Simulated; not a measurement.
GdTe: the change of pressure with volume scale

Periodic Kohn-Sham DFT of a crystal at fixed atoms, scaled to volume_scale times the given cell; pressure positive in compression, energy less spherical unpolarised free atoms, largest_vzz the field gradient of largest size among the nuclei. The results are calculated, by an electronic-structure code.

The cell before it is scaled or strained (space group Fm-3m, No. 225):
```
GdTe
1.0
      0.0000     3.1129     3.1129
      3.1129     0.0000     3.1129
      3.1129     3.1129     0.0000
Gd Te
1 1
Direct
  0.00000 0.00000 0.00000
  0.50000 0.50000 0.50000
```

Settings of every row: method frozen-core PAW; functional PBE; relativity scalar; k mesh 9x9x9; filling fermi-dirac; smearing width 0.05 eV; wave cutoff 420 eV; paw set soft_2.

Atom:
| element | start moment (bohr magneton) |
| --- | --- |
| Gd | 7 |
| Te | 0 |

Limits: no spin-orbit coupling on heavy atoms; open f shell, the state may not be the lowest; the cell comes from a prototype or a list of computed structures and needn't be the stable phase; with one magnetic atom in the cell only parallel moments are possible.

| row | volume scale | V (Å³/atom) | pressure (GPa) | cell moment (bohr magneton) |
| --- | --- | --- | --- | --- |
| 1 | 0.9405 | 28.37 | ? | ? |
| 2 | 0.98 | 29.561 | 2.14 | 6.824 |
| 3 | 1 | 30.165 | 0.944 | 6.822 |
| 4 | 1.02 | 30.768 | -0.127 | 6.82 |
| 5 | 1.06 | 31.974 | -1.94 | 6.818 |

Question: what pressure should row 1 give?

Worked fit of pressure. Take u = (V_r/V)^(2/3) − 1 with V_r = 30.466 Å³ an atom, which is twice the finite (Eulerian) strain; such expansions in the strain, on which the Birch-Murnaghan equation of state is built, carry the rest volume and the bulk modulus. The shown rows have u = 0.02031, 0.00664, -0.00655, -0.03169. Least squares give pressure = 0.3946 + 81.15 × u + 236.04 × u² GPa; a straight line predicts inner rows, each left out in turn, worse (root mean square 0.1 against 0.00041 GPa). All shown rows lie on it to the printed digit. The withheld row has u = 0.04867, so the fit gives 0.3946 + 81.15 × (0.04867) + 236.04 × (0.04867)² = 4.903 GPa.

The calculation gave 4.93 GPa. The fit lies 0.027 GPa (0.39 % of the column's range) below it; its largest miss of a shown row is 0.000 GPa. This row lies beyond the range of the fit.

The other values of row 1: cell moment 6.829 bohr magneton.

Run times: 5 timed runs behind this (inputs of 2 atoms) took 16 to 34 s of wall time each (median 19 s), on one thread (processor not recorded). Launch command: `dft run input.yaml --threads 1 --pin off --max-ram 3072MiB --backend cpu --events-out ev --progress --plain --runs-dir out`. The program was a development build.
